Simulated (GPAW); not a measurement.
Set up this calculation in GPAW 26.7.0, as an ASE script.

```yaml
Task: relaxation of cell and atoms
Functional: PBEsol
Dispersion: D3(BJ)
Potentials_or_basis: PAW data sets generated in the run's folder for this functional
Cutoff: 600 eV
Basis: pw
k_mesh: 6 × 6 × 4
Occupations: fermi-dirac, width 0.05 eV
Spin: no spin polarisation
Maxiter: 150
Optimizer: BFGS
Fmax: 0.02 eV/Å
Max_steps: 60
Convergence: density=1e-05 forces=0.0001
```

The system is PtS2.

```
Pt S
1.0
     3.54320    0.00000    0.00000
    -1.77160    3.06850    0.00000
     0.00000    0.00000    5.03880
Pt S
1 2
Direct
  0.00000 0.00000 0.00000
  0.66667 0.33333 0.77300
  0.33333 0.66667 0.22700
```

The input as run:

run.py

```python
from ase import Atoms
from ase.calculators.mixing import SumCalculator
from ase.filters import FrechetCellFilter
from ase.io import write
from ase.optimize import BFGS
from dftd3.ase import DFTD3
from gpaw import GPAW, PW, setup_paths

setup_paths.insert(0, '.')

atoms = Atoms(['Pt', 'S', 'S'],
              cell=[[3.5432, 0.0, 0.0],
                    [-1.7716, 3.0685012107, 0.0],
                    [0.0, 0.0, 5.0388]],
              scaled_positions=[[0.0, 0.0, 0.0],
                                [0.6666666667, 0.3333333333, 0.773],
                                [0.3333333333, 0.6666666667, 0.227]],
              pbc=True)

calc = GPAW(mode=PW(600),
            xc='PBEsol',
            kpts={'size': (6, 6, 4), 'gamma': True},
            occupations={'name': 'fermi-dirac', 'width': 0.05},
            nbands=26,
            convergence={'density': 1e-05, 'forces': 0.0001},
            maxiter=150,
            txt='gpaw.txt')
atoms.calc = SumCalculator([calc, DFTD3(method='pbesol', damping='d3bj')])
opt = BFGS(FrechetCellFilter(atoms), trajectory='relax.traj', logfile='-')
done = opt.run(fmax=0.02, steps=60)
calc.write('gs.gpw')
write('result.traj', atoms)
print('Converged:', done)
print('Cell:', atoms.cell.cellpar().round(4))
print('Volume:', round(atoms.get_volume(), 4))
print(atoms.get_scaled_positions().round(5))
```

Potentials or basis: PAW data sets generated in the run's folder for this functional, pw.

Launch:

```sh
$ gpaw-setup -f PBEsol Pt S
$ OMP_NUM_THREADS=1 python run.py
```

Results of the run:

The relaxed volume is 16.14 Å³/atom, the relaxed cell is a = 3.560 Å, b = 3.560 Å, c = 4.412 Å, α = 90.00°, β = 90.00°, γ = 120.00° and the space group after relaxing (to 0.05 Å) is P-3m1 (No. 164). The energy gained by relaxing is 58.4 meV/atom, the ionic steps are 14 and the pressure after relaxing is 0.0 GPa. The band gap on the k mesh is none (metal or under the smearing width). The dispersion energy per atom is -0.411 eV.

Caveat: the real-space grid changes only in steps as the cell moves; pairwise dispersion overbinds metals, which lowers pressure and volume.

Wall time 4.3 min on 1 thread of Arm Neoverse V2, on a shared host, peak memory 0.33 GiB.
